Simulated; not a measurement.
Here is a calculation.

Contents of input.yaml:

```yaml
crystal:
  lattice:
    - [-2.2370915, 6.706784095, 3.2243583125]
    - [2.2370915, -6.706784095, 3.2243583125]
    - [2.2370915, 6.706784095, -3.2243583125]
  atoms:
    - { symbol: Te, position: [0.370984, 0.0234335, 0.3475505] }
    - { symbol: Te, position: [0.9731835, 0.9731835, 0.0] }
    - { symbol: Te, position: [0.675883, 0.0234335, 0.6524495] }
    - { symbol: In, position: [0.078747, 0.240054, 0.838693] }
    - { symbol: In, position: [0.401361, 0.240054, 0.161307] }
hamiltonian:
  xc: lda
  pseudopotentials: { kind: paw }
kpoints:
  mp_grid: { grid: [7, 7, 7] }
  band_path:
    path:
      - [[0.0, 0.0, 0.0], [0.2778149864, -0.2778149864, -0.2778149864], [0.0855977026, -0.4700322703, -0.0855977026], [0.0, -0.5, 0.0], [-0.25, -0.25, -0.25], [0.0, 0.0, -0.5], [-0.2778149864, 0.2778149864, -0.7221850136], [-0.5, 0.5, -0.5], [0.0, 0.0, 0.0], [-0.3077827161, -0.3077827161, 0.3077827161], [-0.5, 0.0, 0.0], [-0.25, -0.25, -0.25]]
      - [[-0.0855977026, -0.5299677297, 0.0855977026], [-0.3077827161, -0.3077827161, 0.3077827161]]
      - [[-0.6922172839, 0.3077827161, -0.3077827161], [-0.5, 0.5, -0.5]]
    npoints: 14
scf:
  occupations: { method: fermi_dirac, width: 0.05 }
  n_extra_bands: 12
output:
  forces: true
  stress: true
  eigenvalues: true
  fatbands: true
```

Potentials or basis: built-in PAW.

The run is started by

```console
$ dft run input.yaml --threads 2 --pin off --max-ram 5632MiB --backend cpu --events-out ev --progress --plain --runs-dir out
```

Estimate the largest force.

0.223 eV/Å.

Estimate the pressure.

-3.0 GPa.

Predict the band gap on the k mesh.

none (metal or under the smearing width).

Forces in eV/Å, atoms in the order of the input:
```
Te   0.000 -0.134 -0.100
Te   0.000  0.000  0.223
Te   0.000  0.134 -0.100
In   0.000  0.038 -0.011
In   0.000 -0.038 -0.011
```

Caveat: spin-orbit coupling is left out, which moves the levels of the heavy elements; the PAW data sets come from PBE, with cores solved anew for the run's functional, which leaves a small shift of forces and pressure.
